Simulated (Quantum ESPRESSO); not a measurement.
# Au (Fm-3m) in Quantum ESPRESSO: further runs, part 2 of 2

Quantum ESPRESSO 7.5.

### 3 Single point, LDA, 15.84 Å³/atom

Input file pw.in:

```
&CONTROL
  calculation = 'scf'
  prefix = 'pwscf'
  outdir = './tmp'
  pseudo_dir = './pseudo'
  tprnfor = .true.
  tstress = .true.
  disk_io = 'nowf'
/
&SYSTEM
  ibrav = 0
  nat = 1
  ntyp = 1
  ecutwfc = 64
  nbnd = 16
  occupations = 'smearing'
  smearing = 'fd'
  degauss = 0.00367493
/
&ELECTRONS
  conv_thr = 2d-10
  electron_maxstep = 120
  mixing_beta = 0.5
/
ATOMIC_SPECIES
Au   196.9666 Au.upf
CELL_PARAMETERS angstrom
   0.0000000000    1.9934577312    1.9934577312
   1.9934577312    0.0000000000    1.9934577312
   1.9934577312    1.9934577312    0.0000000000
ATOMIC_POSITIONS crystal
Au     0.0000000000    0.0000000000    0.0000000000
K_POINTS automatic
11 11 11 0 0 0
```

Potentials or basis: PseudoDojo 0.4.1 SR LDA standard.

The run is started by

```
OMP_NUM_THREADS=1 pw.x -in pw.in > pw.out
```

pw.out:

```text
This program is part of the open-source Quantum ESPRESSO suite
     for quantum simulation of materials; please cite
         "P. Giannozzi et al., J. Phys.:Condens. Matter 21 395502 (2009);
         "P. Giannozzi et al., J. Phys.:Condens. Matter 29 465901 (2017);
         "P. Giannozzi et al., J. Chem. Phys. 152 154105 (2020);
     in publications or presentations arising from this work. More details at

     Message from routine setup:
     using ibrav=0 with symmetry is DISCOURAGED, use correct ibrav instead

     G-vector sticks info
     --------------------
     sticks:   dense  smooth     PW     G-vecs:    dense   smooth      PW
     Sum         499     499    163                 7391     7391    1363

     Using Slab Decomposition

     bravais-lattice index     =            0
     lattice parameter (alat)  =       5.3275  a.u.
     unit-cell volume          =     106.9172 (a.u.)^3
     number of atoms/cell      =            1
     number of atomic types    =            1
     number of electrons       =        19.00
     number of Kohn-Sham states=           16
     kinetic-energy cutoff     =      64.0000  Ry
     charge density cutoff     =     256.0000  Ry
     scf convergence threshold =      2.0E-10
     mixing beta               =       0.5000
     number of iterations used =            8  plain     mixing
     Exchange-correlation= SLA  PW   NOGX NOGC
                           (   1   4   0   0   0   0   0)

     celldm(1)=   5.327469  celldm(2)=   0.000000  celldm(3)=   0.000000
     celldm(4)=   0.000000  celldm(5)=   0.000000  celldm(6)=   0.000000

     crystal axes: (cart. coord. in units of alat)
               a(1) = (   0.000000   0.707107   0.707107 )
[... 90 lines left out ...]
     Dense  grid:     7391 G-vectors     FFT dimensions: (  27,  27,  27)

     Initial potential from superposition of free atoms

     starting charge      18.9999, renormalised to      19.0000
     Starting wfcs are   10 randomized atomic wfcs +    6 random wfcs

     Self-consistent Calculation

     iteration #  1     ecut=    64.00 Ry     beta= 0.50
     Davidson diagonalization with overlap
     ethr =  1.00E-02,  avg # of iterations =  4.9

     Threshold (ethr) on eigenvalues was too large:
     Diagonalizing with lowered threshold

     Davidson diagonalization with overlap
     ethr =  3.52E-04,  avg # of iterations =  1.3

     total energy              =    -295.09028381 Ry
     estimated scf accuracy    <       0.06622519 Ry
[... 43 lines left out ...]
     iteration #  8     ecut=    64.00 Ry     beta= 0.50
     Davidson diagonalization with overlap
     ethr =  3.26E-12,  avg # of iterations =  2.0

     End of self-consistent calculation

          k = 0.0000 0.0000 0.0000 (   941 PWs)   bands (ev):

   -83.5950 -34.7022 -34.7022 -34.7022  11.6584  17.3091  17.3091  17.3091
    19.0559  19.0559  36.7704  41.1136  41.1136  41.1136  46.4159  51.5917
[... 273 lines left out ...]
   -83.5705 -34.9060 -34.8902 -34.8091  15.8405  16.4368  17.0831  18.9006
    20.6795  26.8459  28.5462  29.6131  32.9517  44.1135  46.0395  48.2022

     the Fermi energy is    22.3637 ev

!    total energy              =    -295.10684684 Ry
     estimated scf accuracy    <          2.6E-11 Ry
     smearing contrib. (-TS)   =      -0.00016621 Ry
     internal energy E=F+TS    =    -295.10668063 Ry

     The total energy is F=E-TS. E is the sum of the following terms:
     one-electron contribution =     -74.30954657 Ry
     hartree contribution      =      49.24199352 Ry
     xc contribution           =     -50.35555472 Ry
     ewald contribution        =    -219.68357286 Ry

     convergence has been achieved in   8 iterations

     Forces acting on atoms (cartesian axes, Ry/au):

     atom    1 type  1   force =     0.00000000    0.00000000    0.00000000

     Total force =     0.000000     Total SCF correction =     0.000000

     Computing stress (Cartesian axis) and pressure

          total   stress  (Ry/bohr**3)                   (kbar)     P=       77.39
   0.00052610   0.00000000   0.00000000           77.39        0.00        0.00
   0.00000000   0.00052610   0.00000000            0.00       77.39        0.00
   0.00000000   0.00000000   0.00052610            0.00        0.00       77.39

=------------------------------------------------------------------------------=
   JOB DONE.
=------------------------------------------------------------------------------=
```

Results:

- Free energy: -4015.1332 eV
- Pressure: 7.7 GPa
- Band gap on the k mesh: none (metal or under the smearing width)

### 4 Single point, LDA, 16.18 Å³/atom

Edit pw.in of step 3 so:

```diff
@@ -27,5 +27,5 @@
 CELL_PARAMETERS angstrom
-   0.0000000000    1.9934577312    1.9934577312
-   1.9934577312    0.0000000000    1.9934577312
-   1.9934577312    1.9934577312    0.0000000000
+   0.0000000000    2.0074966285    2.0074966285
+   2.0074966285    0.0000000000    2.0074966285
+   2.0074966285    2.0074966285    0.0000000000
 ATOMIC_POSITIONS crystal
```

The run is started by

```
OMP_NUM_THREADS=1 pw.x -in pw.in > pw.out
```

The run converged. Its results:

```
Free energy            : -4015.1480 eV
Pressure               : 2.9 GPa
Band gap on the k mesh : none (metal or under the smearing width)
```

### 5 Single point, LDA, 16.52 Å³/atom

Edit pw.in of step 4 so:

```diff
@@ -27,5 +27,5 @@
 CELL_PARAMETERS angstrom
-   0.0000000000    2.0074966285    2.0074966285
-   2.0074966285    0.0000000000    2.0074966285
-   2.0074966285    2.0074966285    0.0000000000
+   0.0000000000    2.0213418704    2.0213418704
+   2.0213418704    0.0000000000    2.0213418704
+   2.0213418704    2.0213418704    0.0000000000
 ATOMIC_POSITIONS crystal
```

The run is started by

```
OMP_NUM_THREADS=1 pw.x -in pw.in > pw.out
```

The run converged. Its results:

* Free energy: -4015.1530 eV
* Pressure: -1.4 GPa
* Band gap on the k mesh: none (metal or under the smearing width)

### 6 Single point, LDA, 16.85 Å³/atom

Edit pw.in of step 5 so:

```diff
@@ -27,5 +27,5 @@
 CELL_PARAMETERS angstrom
-   0.0000000000    2.0213418704    2.0213418704
-   2.0213418704    0.0000000000    2.0213418704
-   2.0213418704    2.0213418704    0.0000000000
+   0.0000000000    2.0350000000    2.0350000000
+   2.0350000000    0.0000000000    2.0350000000
+   2.0350000000    2.0350000000    0.0000000000
 ATOMIC_POSITIONS crystal
```

Potentials or basis: PseudoDojo 0.4.1 SR LDA standard.

The run is started by

```
OMP_NUM_THREADS=1 pw.x -in pw.in > pw.out
```

Results (log left out):

```yaml
Free_energy: -4015.1496 eV
Pressure: -5.1 GPa
Band_gap_on_the_k_mesh: none (metal or under the smearing width)
```

### 7 Single point, LDA, 17.19 Å³/atom

Edit pw.in of step 6 so:

```diff
@@ -27,5 +27,5 @@
 CELL_PARAMETERS angstrom
-   0.0000000000    2.0350000000    2.0350000000
-   2.0350000000    0.0000000000    2.0350000000
-   2.0350000000    2.0350000000    0.0000000000
+   0.0000000000    2.0484772140    2.0484772140
+   2.0484772140    0.0000000000    2.0484772140
+   2.0484772140    2.0484772140    0.0000000000
 ATOMIC_POSITIONS crystal
```

The run is started by

```
OMP_NUM_THREADS=1 pw.x -in pw.in > pw.out
```

Results (log left out):

- Free energy: -4015.1388 eV
- Pressure: -8.4 GPa
- Band gap on the k mesh: none (metal or under the smearing width)

### 8 Single point, LDA, 17.53 Å³/atom

Edit pw.in of step 7 so:

```diff
@@ -27,5 +27,5 @@
 CELL_PARAMETERS angstrom
-   0.0000000000    2.0484772140    2.0484772140
-   2.0484772140    0.0000000000    2.0484772140
-   2.0484772140    2.0484772140    0.0000000000
+   0.0000000000    2.0617793868    2.0617793868
+   2.0617793868    0.0000000000    2.0617793868
+   2.0617793868    2.0617793868    0.0000000000
 ATOMIC_POSITIONS crystal
```

The run is started by

```
OMP_NUM_THREADS=1 pw.x -in pw.in > pw.out
```

The run converged. Its results:

```yaml
Free_energy: -4015.1214 eV
Pressure: -11.2 GPa
Band_gap_on_the_k_mesh: none (metal or under the smearing width)
```

### 9 Single point, LDA, 17.87 Å³/atom

Edit pw.in of step 8 so:

```diff
@@ -27,5 +27,5 @@
 CELL_PARAMETERS angstrom
-   0.0000000000    2.0617793868    2.0617793868
-   2.0617793868    0.0000000000    2.0617793868
-   2.0617793868    2.0617793868    0.0000000000
+   0.0000000000    2.0749120936    2.0749120936
+   2.0749120936    0.0000000000    2.0749120936
+   2.0749120936    2.0749120936    0.0000000000
 ATOMIC_POSITIONS crystal
```

Potentials or basis: PseudoDojo 0.4.1 SR LDA standard.

The run is started by

```
OMP_NUM_THREADS=1 pw.x -in pw.in > pw.out
```

Results (log left out):

* Free energy: -4015.0986 eV
* Pressure: -13.7 GPa
* Band gap on the k mesh: none (metal or under the smearing width)

### 10 Equation of state, LDA

No new run: the results of the series are fitted here.

What came out:

- Equilibrium volume: 16.54 Å³/atom
- Bulk modulus: 196 GPa
- Pressure derivative of the bulk modulus: 5.7

Energy against volume, from the lowest point:
| volume (Å³/atom) | energy (meV/atom) |
| --- | --- |
| 15.843 | 19.81 |
| 16.181 | 5.05 |
| 16.518 | 0.00 |
| 16.855 | 3.42 |
| 17.192 | 14.20 |
| 17.529 | 31.64 |
| 17.866 | 54.43 |

### 11 Band structure, PBE

Input file pw.in:

```
&CONTROL
  calculation = 'scf'
  prefix = 'pwscf'
  outdir = './tmp'
  pseudo_dir = './pseudo'
  tprnfor = .true.
  tstress = .true.
  disk_io = 'low'
/
&SYSTEM
  ibrav = 0
  A = 2.8779246
  nat = 1
  ntyp = 1
  ecutwfc = 76
  nbnd = 16
  occupations = 'smearing'
  smearing = 'fd'
  degauss = 0.00367493
/
&ELECTRONS
  conv_thr = 2d-10
  electron_maxstep = 120
  mixing_beta = 0.5
/
ATOMIC_SPECIES
Au   196.9666 Au.upf
CELL_PARAMETERS alat
   0.0000000000    0.7071067810    0.7071067810
   0.7071067810    0.0000000000    0.7071067810
   0.7071067810    0.7071067810    0.0000000000
ATOMIC_POSITIONS alat
Au     0.0000000000    0.0000000000    0.0000000000
K_POINTS automatic
11 11 11 0 0 0
```

Input file bands.in:

```
&CONTROL
  calculation = 'bands'
  prefix = 'pwscf'
  outdir = './tmp'
  pseudo_dir = './pseudo'
  disk_io = 'low'
  verbosity = 'high'
/
&SYSTEM
  ibrav = 0
  A = 2.8779246
  nat = 1
  ntyp = 1
  ecutwfc = 76
  nbnd = 16
  occupations = 'smearing'
  smearing = 'fd'
  degauss = 0.00367493
/
&ELECTRONS
  conv_thr = 1d-08
  electron_maxstep = 120
  mixing_beta = 0.5
  diago_full_acc = .true.
/
ATOMIC_SPECIES
Au   196.9666 Au.upf
CELL_PARAMETERS alat
   0.0000000000    0.7071067810    0.7071067810
   0.7071067810    0.0000000000    0.7071067810
   0.7071067810    0.7071067810    0.0000000000
ATOMIC_POSITIONS alat
Au     0.0000000000    0.0000000000    0.0000000000
K_POINTS crystal
60
 0.0000000000  0.0000000000  0.0000000000 1
 0.0625000000  0.0000000000  0.0625000000 1
 0.1250000000  0.0000000000  0.1250000000 1
 0.1875000000  0.0000000000  0.1875000000 1
 0.2500000000  0.0000000000  0.2500000000 1
 0.3125000000  0.0000000000  0.3125000000 1
 0.3750000000  0.0000000000  0.3750000000 1
 0.4375000000  0.0000000000  0.4375000000 1
 0.5000000000  0.0000000000  0.5000000000 1
 0.5000000000  0.0625000000  0.5625000000 1
 0.5000000000  0.1250000000  0.6250000000 1
 0.5000000000  0.1875000000  0.6875000000 1
 0.5000000000  0.2500000000  0.7500000000 1
 0.4375000000  0.3125000000  0.7500000000 1
 0.3750000000  0.3750000000  0.7500000000 1
 0.3375000000  0.3375000000  0.6750000000 1
 0.3000000000  0.3000000000  0.6000000000 1
 0.2625000000  0.2625000000  0.5250000000 1
 0.2250000000  0.2250000000  0.4500000000 1
 0.1875000000  0.1875000000  0.3750000000 1
 0.1500000000  0.1500000000  0.3000000000 1
 0.1125000000  0.1125000000  0.2250000000 1
 0.0750000000  0.0750000000  0.1500000000 1
 0.0375000000  0.0375000000  0.0750000000 1
 0.0000000000  0.0000000000  0.0000000000 1
 0.0625000000  0.0625000000  0.0625000000 1
 0.1250000000  0.1250000000  0.1250000000 1
 0.1875000000  0.1875000000  0.1875000000 1
 0.2500000000  0.2500000000  0.2500000000 1
 0.3125000000  0.3125000000  0.3125000000 1
 0.3750000000  0.3750000000  0.3750000000 1
 0.4375000000  0.4375000000  0.4375000000 1
 0.5000000000  0.5000000000  0.5000000000 1
 0.5250000000  0.4500000000  0.5250000000 1
 0.5500000000  0.4000000000  0.5500000000 1
 0.5750000000  0.3500000000  0.5750000000 1
 0.6000000000  0.3000000000  0.6000000000 1
 0.6250000000  0.2500000000  0.6250000000 1
 0.5833333333  0.2500000000  0.6666666667 1
 0.5416666667  0.2500000000  0.7083333333 1
 0.5000000000  0.2500000000  0.7500000000 1
 0.5000000000  0.2857142857  0.7142857143 1
 0.5000000000  0.3214285714  0.6785714286 1
 0.5000000000  0.3571428571  0.6428571429 1
 0.5000000000  0.3928571429  0.6071428571 1
 0.5000000000  0.4285714286  0.5714285714 1
 0.5000000000  0.4642857143  0.5357142857 1
 0.5000000000  0.5000000000  0.5000000000 1
 0.4821428571  0.4821428571  0.5357142857 1
 0.4642857143  0.4642857143  0.5714285714 1
 0.4464285714  0.4464285714  0.6071428571 1
 0.4285714286  0.4285714286  0.6428571429 1
 0.4107142857  0.4107142857  0.6785714286 1
 0.3928571429  0.3928571429  0.7142857143 1
 0.3750000000  0.3750000000  0.7500000000 1
 0.6250000000  0.2500000000  0.6250000000 1
 0.5937500000  0.1875000000  0.5937500000 1
 0.5625000000  0.1250000000  0.5625000000 1
 0.5312500000  0.0625000000  0.5312500000 1
 0.5000000000  0.0000000000  0.5000000000 1
```

Potentials or basis: PseudoDojo 0.4.1 SR PBE standard.

The run is started by

```
OMP_NUM_THREADS=1 pw.x -in pw.in > pw.out
OMP_NUM_THREADS=1 pw.x -in bands.in > bands.out
```

It converged, with:

```yaml
Free_energy: -4032.6937 eV
Pressure: 10.3 GPa
Band_gap_on_the_k_mesh: none (metal or under the smearing width)
```

Levels at the corners of the path, in eV from the Fermi level:
```tsv
point	band 6	band 7	band 8	band 9	band 10	band 11	band 12	band 13
Γ	-4.77	-4.77	-4.77	-3.22	-3.22	14.44	18.50	18.50
X	-6.87	-2.04	-1.67	-1.67	0.95	5.84	10.02	10.02
W	-5.25	-5.25	-3.38	-1.66	4.76	6.31	6.31	9.47
K	-5.94	-3.91	-2.93	-2.13	3.86	4.67	7.48	12.65
Γ	-4.77	-4.77	-4.77	-3.22	-3.22	14.44	18.50	18.50
L	-4.81	-4.81	-2.00	-2.00	-1.05	3.11	13.90	17.18
U	-5.94	-3.91	-2.93	-2.13	3.86	4.67	7.48	12.65
W	-5.25	-5.25	-3.38	-1.66	4.76	6.31	6.31	9.47
L	-4.81	-4.81	-2.00	-2.00	-1.05	3.11	13.90	17.18
K	-5.94	-3.91	-2.93	-2.13	3.86	4.67	7.48	12.65
U	-5.94	-3.91	-2.93	-2.13	3.86	4.67	7.48	12.65
X	-6.87	-2.04	-1.67	-1.67	0.95	5.84	10.02	10.02
```

Caveat: spin-orbit coupling is left out, which moves the levels of the heavy elements.

### 12 Summary

```csv
task,level,potentials or basis,cutoff (eV),SCF threshold,form of the LDA correlation,gap on the mesh (eV)
band structure,r2SCAN,SG15 PBE 1.2,952,1e-08 Ry,-,none
equation of state,LDA,PseudoDojo 0.4.1 SR LDA standard,871,2e-10 Ry,PW92,-
band structure,PBE,PseudoDojo 0.4.1 SR PBE standard,1034,2e-10 Ry,-,none
```

Alike in all rows: no spin polarisation; cell as given; k mesh 11 × 11 × 11; smearing fermi-dirac 0.05 eV.

Caveats: spin-orbit coupling is left out, which moves the levels of the heavy elements (some runs); the potentials were made for another functional, which shifts forces and pressure (some runs); with symmetry on, this program's meta-GGA energies come out too high by up to tenths of an eV an atom and by a volume-dependent amount, so energies, forces, stress and fitted or relaxed cells aren't listed (some runs).

Total energies depend on the potentials used, so only differences within one code and one set of settings carry meaning.

### 13 Against experiment

Step 10. Measured bulk modulus of Au: 167 GPa (quoted in “Exploring toroidal anvil profiles for larger sample volumes above 4 Mbar”, 2024, pmc:11102561). This calculation gives 196 GPa (+17.2 %). The fit is for a static lattice scaled at fixed shape and fixed fractional positions.
